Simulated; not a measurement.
**CrAgSe2 (R3m): magnetic orders compared**

One table from this session's results is given with a row withheld; the runs are named, their logs left out.

Program: an electronic-structure code. Level of theory: DFT r²SCAN, scalar-relativistic, plane waves, PAW. These are calculated values, not measurements.

### The starting structure

It takes space group R3m (No. 160, trigonal). Conventional cell: a = 3.729 Å, b = 3.729 Å, c = 21.110 Å, α = 90.00°, β = 90.00°, γ = 120.00°. Cr (site symmetry 3m) has 6 Se at 2.52 to 2.58 Å as nearest neighbours. Ag (site symmetry 3m) has 4 Se at 2.53 to 2.78 Å as nearest neighbours. Se (site symmetry 3m) has 3 Cr at 2.52 Å and 1 Ag at 2.53 Å as nearest neighbours. Se (site symmetry 3m) is surrounded by 3 Cr at 2.58 Å and 3 Ag at 2.78 Å.

Coordinates:

```xyz
4
Lattice="1.8644 1.0764 7.0367 -1.8644 1.0764 7.0367 0.0000 -2.1529 7.0367" Properties=species:S:1:pos:R:3 pbc="T T T"
Cr    0.0000    0.0000   -0.1006
Ag    0.0000    0.0000    3.0883
Se    0.0000    0.0000    5.6187
Se    0.0000    0.0000   15.3957
```

This cell comes from an earlier session at r²SCAN: 21.183 Å³/atom at 0.00 GPa, on a 10×10×10 mesh.

The first run:

File input.yaml:

```yaml
crystal:
  lattice:
    - [0.0, 2.1528668779, 14.0734214572]
    - [-1.8644374073, -1.076433439, 14.0734214572]
    - [1.8644374073, -1.076433439, 14.0734214572]
  atoms:
    - { symbol: Cr, position: [-0.0023826844, -0.0023826844, -0.0023826844], spin: 3.0 }
    - { symbol: Ag, position: [0.0731480865, 0.0731480865, 0.0731480865] }
    - { symbol: Se, position: [0.1330818121, 0.1330818121, 0.1330818121] }
    - { symbol: Se, position: [0.3646527857, 0.3646527857, 0.3646527857] }
    - { symbol: Cr, position: [0.4976173156, 0.4976173156, 0.4976173156], spin: 3.0 }
    - { symbol: Ag, position: [0.5731480865, 0.5731480865, 0.5731480865] }
    - { symbol: Se, position: [0.6330818121, 0.6330818121, 0.6330818121] }
    - { symbol: Se, position: [0.8646527857, 0.8646527857, 0.8646527857] }
basis:
  ecutwfc: 500
  ecutrho_ratio: 4
kpoints:
  mp_grid: { grid: [8, 8, 8] }
hamiltonian:
  xc: r2scan
scf:
  occupations: { method: gaussian, width: 0.05 }
  lower_state_search: "off"
output:
  forces: true
  stress: true
  eigenvalues: true
  populations: true
magnetization:
  spin_polarized: true
```

Launch:

```console
$ dft run input.yaml --threads 8 --pin off --max-ram 22528MiB --backend cpu --events-out ev --progress --plain --runs-dir out
```

Steps of the session up to this table: Ferromagnetic, larger cell; Antiferromagnetic, propagation vector (0, 0, -3/2); Antiferromagnetic, propagation vector (-1/2, 0, -1/2); No spin polarisation.

One of the session's tables, all rows but one given; the rest of the session is left out.

It belongs to the step «The orders side by side». 

| order | above the lowest (meV/atom) | largest moment (μB) | gap on the mesh (eV) |
| --- | --- | --- | --- |
| ferromagnetic | 0.4 | 2.93 | 0.58 |
| antiferromagnetic, propagation vector (0, 0, -3/2) | ? | ? | ? |
| antiferromagnetic, propagation vector (-1/2, 0, -1/2) | 11.6 | 2.86 | 0.83 |
| no spin polarisation | 592.5 | 0.00 | 0.00 |

Estimate the missing values for antiferromagnetic, propagation vector (0, 0, -3/2).

As computed: above the lowest (meV/atom): 0.0; largest moment (μB): 2.93; gap on the mesh (eV): 0.83. In the column «above the lowest (meV/atom)» it is the lowest.

The first row is the run of the earlier session that started with parallel moments (-5486.3080 eV/atom).

Caveats from the session: Only these orders were tried, at zero temperature; the one found in experiment may not be among them. Warnings in the runs' records: stability check not made.

Wall time of the runs, where recorded: r2SCAN single point (5 runs, 4 to 8 atoms), 6.7 to 51 s each; r2SCAN cell relaxation (8 atoms), 42 s; r2SCAN fixed-volume relaxation (4 atoms), 57 s. They ran on 8 threads of Intel Xeon 6975P-C (Granite Rapids). Each time covers all that its run computed. The hosts were shared, so the times are rough. The program was a development build.
